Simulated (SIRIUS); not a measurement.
## ThP in SIRIUS: convergence with smearing width

Input of the first run (smearing width 0.3 eV); the others differ in this setting and in those tied to it:

sirius.json

```json
{
  "control": {
    "processing_unit": "cpu",
    "verbosity": 2,
    "num_bands_to_print": 26,
    "print_forces": true,
    "print_stress": true
  },
  "parameters": {
    "electronic_structure_method": "pseudopotential",
    "xc_functionals": ["XC_LDA_X", "XC_LDA_C_PW"],
    "gk_cutoff": 11.1,
    "pw_cutoff": 22.2,
    "ngridk": [4, 4, 4],
    "shiftk": [0, 0, 0],
    "smearing": "gaussian",
    "smearing_width": 0.0110247967,
    "num_bands": 26,
    "num_mag_dims": 0,
    "num_dft_iter": 100,
    "energy_tol": 1e-08,
    "density_tol": 1e-06
  },
  "iterative_solver": {
    "type": "davidson",
    "min_tolerance": 1e-09,
    "tolerance_scale": [0.1, 0.25]
  },
  "mixer": {
    "type": "anderson",
    "beta": 0.7,
    "max_history": 8
  },
  "settings": {
    "tol_ne": 1e-10,
    "pseudo_grid_cutoff": 6.5
  },
  "unit_cell": {
    "lattice_vectors": [
      [0.0, 5.50288247491, 5.50288247491],
      [5.50288247491, 0.0, 5.50288247491],
      [5.50288247491, 5.50288247491, 0.0]
    ],
    "atom_coordinate_units": "lattice",
    "atom_types": ["Th", "P"],
    "atom_files": {
      "P": "P.json",
      "Th": "Th.json"
    },
    "atoms": {
      "Th": [
        [0.5, 0.5, 0.5]
      ],
      "P": [
        [0.0, 0.0, 0.0]
      ]
    }
  }
}
```

Potentials or basis: PseudoDojo 0.4.1 LDA standard (scalar relativistic) with in-house norm-conserving actinide files, LDA (scalar relativistic).

Launch:

```console
$ upf_to_json P.upf
$ upf_to_json Th.upf
$ OMP_NUM_THREADS=1 sirius.scf --input=sirius.json --output=out.json --task=0
```

Hardware: 1 thread of Arm Neoverse V2, on a shared host.

| smearing width | energy less the tightest run, at zero smearing (meV/atom) | pressure (GPa) | SCF cycles | CPU time (s) | peak memory (GiB) |
| --- | --- | --- | --- | --- | --- |
| 0.3 eV | 0.60 | -3.18 | 15 | 64 | 0.49 |
| 0.2 eV | -1.37 | -3.25 | 13 | 59 | 0.49 |
| 0.136 eV | -1.48 | -3.26 | 12 | 57 | 0.49 |
| 0.1 eV | -1.06 | -3.26 | 12 | 56 | 0.49 |
| 0.05 eV | -0.47 | -3.26 | 12 | 55 | 0.49 |
| 0.025 eV | -0.18 | -3.26 | 12 | 55 | 0.49 |
| 0.01 eV | 0.00 | -3.26 | 12 | 55 | 0.5 |

Against the tightest run, the energy stays within 1 meV/atom from 0.05 eV on; the pressure stays within 0.1 GPa from 0.3 eV on. Narrower smearing needs a denser k mesh, so at a fixed mesh the narrowest width isn't the most accurate. The tightest run that finished is the yardstick and may itself not be fully converged.

Caveat, for the tightest run too: the k mesh is coarse (spacing up to 0.47 Å⁻¹), so the values aren't converged.
